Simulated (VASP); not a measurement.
GaP, 4 atoms in the cell. The structure is hexagonal, space group P6_3mc (No. 186). The conventional cell has a = 3.842 Å, b = 3.842 Å, c = 6.333 Å, α = 90.00°, β = 90.00°, γ = 120.00°. Around Ga (site symmetry 3m) lie 4 P at 2.36 to 2.37 Å. P (site symmetry 3m) has 4 Ga at 2.36 to 2.37 Å as nearest neighbours. Measurements of this composition are mostly on another form, of space group No. 216.

```yaml
Program: VASP 6.6.1
Task: single point
Functional: PBE
Potentials_or_basis: VASP PAW PBE potentials, release 64 (Ga_d, P)
Cutoff: 520 eV
k_mesh: 8 × 8 × 4
Occupations: gaussian, width 0.014 eV
Spin: no spin polarisation
Further_INCAR_settings: ALGO = Normal; EDIFF = 1e-06
```

Potentials or basis: VASP PAW PBE potentials, release 64 (Ga_d, P).

Command:

```bash
$ cat potpaw_PBE.64/Ga_d/POTCAR potpaw_PBE.64/P/POTCAR > POTCAR
$ mpirun -np 1 vasp_std > vasp.out
```

Hardware: 1 thread of Intel(R) Xeon(R) Platinum 8488C (Sapphire Rapids), on a shared host.

Question: How long does it take, and how much memory?

Answer: Wall time 48 s on 1 thread of Intel(R) Xeon(R) Platinum 8488C (Sapphire Rapids), on a shared host, peak memory 0.21 GiB. Counts: scf iterations 13, k points 30.
